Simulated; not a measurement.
# TaRu: a hydrostatic pressure series

One table from this session's results is given with a row withheld; the runs are named, their logs left out.

Program: an electronic-structure code. Level of theory: DFT PBEsol, scalar-relativistic, plane waves, PAW. These are calculated values, not measurements.

1 further run of the same task is left out (set aside as unsound or not needed).

## The starting structure

The structure is tetragonal, space group P4/mmm (No. 123). The conventional cell has a = 3.023 Å, b = 3.023 Å, c = 3.387 Å, α = 90.00°, β = 90.00°, γ = 90.00°. Ta (site symmetry 4/mmm) has 8 Ru at 2.73 Å and 4 Ta at 3.02 Å as nearest neighbours. Ru (site symmetry 4/mmm) has 8 Ta at 2.73 Å and 4 Ru at 3.02 Å as nearest neighbours.

As a file:

```
Ta Ru
1.0
     3.02346    0.00000    0.00000
     0.00000    3.02346    0.00000
     0.00000    0.00000    3.38723
Ta Ru
1 1
Direct
  0.50000 0.50000 0.50000
  0.00000 0.00000 0.00000
```

This cell was relaxed beforehand with the same method: volume 15.48 Å³/atom, gap on the mesh none (metal).

Set-up of the first run:

File input.yaml:

```yaml
crystal:
  lattice:
    - [3.0430282284, 0.0, 0.0]
    - [0.0, 3.0430282284, 0.0]
    - [0.0, 0.0, 3.4091557548]
  atoms:
    - { symbol: Ta, position: [0.5, 0.5, 0.5] }
    - { symbol: Ru, position: [0.0, 0.0, 0.0] }
basis:
  ecutwfc: 420
kpoints:
  mp_grid: { grid: [14, 14, 12] }
hamiltonian:
  xc: pbesol
scf:
  occupations: { method: gaussian, width: 0.1 }
output:
  forces: true
  stress: true
  eigenvalues: true
relax:
  adjacent_minimum: "off"
  f_tol: 0.008
  max_steps: 50
  cell: { stress_tol: 0.08, p_target: -2.0 }
```

On the command line:

```bash
$ dft run input.yaml --threads 1 --pin off --max-ram 2560MiB --backend cpu --events-out ev --progress --plain --runs-dir out
```

Steps of the session up to this table: Relaxing at -2 GPa; Relaxing at 2 GPa; 5 GPa; Relaxing at 10 GPa; Relaxing at 20 GPa; Relaxing at 40 GPa.

One table of the session follows, with a row left open; its other results are not shown here.

It belongs to the step «Volume, cell and gap against pressure». Lengths are those of the vectors of the cell that was run:

| P (GPa) | V (Å³/atom) | a (Å) | b (Å) | c (Å) | ΔH (eV/atom) |
| --- | --- | --- | --- | --- | --- |
| -2 | 15.60 | 3.031 | 3.031 | 3.396 | -0.194 |
| 0 | 15.48 | 3.023 | 3.023 | 3.387 | 0.000 |
| 2 | 15.37 | 3.017 | 3.017 | 3.378 | 0.193 |
| 5 | 15.21 | 3.006 | 3.006 | 3.367 | 0.479 |
| 10 | ? | ? | ? | ? | ? |
| 20 | 14.53 | 2.961 | 2.961 | 3.315 | 1.870 |
| 40 | 13.81 | 2.912 | 2.912 | 3.258 | 3.637 |

**Question.** Estimate the row for P (GPa) = 10.

Worked estimate for «V (Å³/atom)». A straight line through the neighbours (5, 15.21) and (20, 14.53) gives 15.21 + (14.53 − 15.21) × (10 − 5) / (20 − 5) = 14.98; a parabola fitted to 4 rows on both sides gives 14.97.

**Answer.** V (Å³/atom): 14.97; a (Å): 2.990; b (Å): 2.990; c (Å): 3.348; ΔH (eV/atom): 0.950. In «V (Å³/atom)» the line misses by +0.01 and the parabola by 0.00.

ΔH is E + PV over the energy at zero pressure; a, b and c are the vectors of the computed cell. 

To keep in mind: Other structures may take over in this range; these runs cannot find them.

Timing: 7 timed runs behind this (inputs of 2 atoms) took 11 to 78 s of wall time each (median 13 s), on one thread of AMD EPYC 9R45 (Zen 5) or Arm Neoverse N1. For example: PBEsol cell relaxation, 78 s. The hosts were shared with other jobs. The program was a development build.
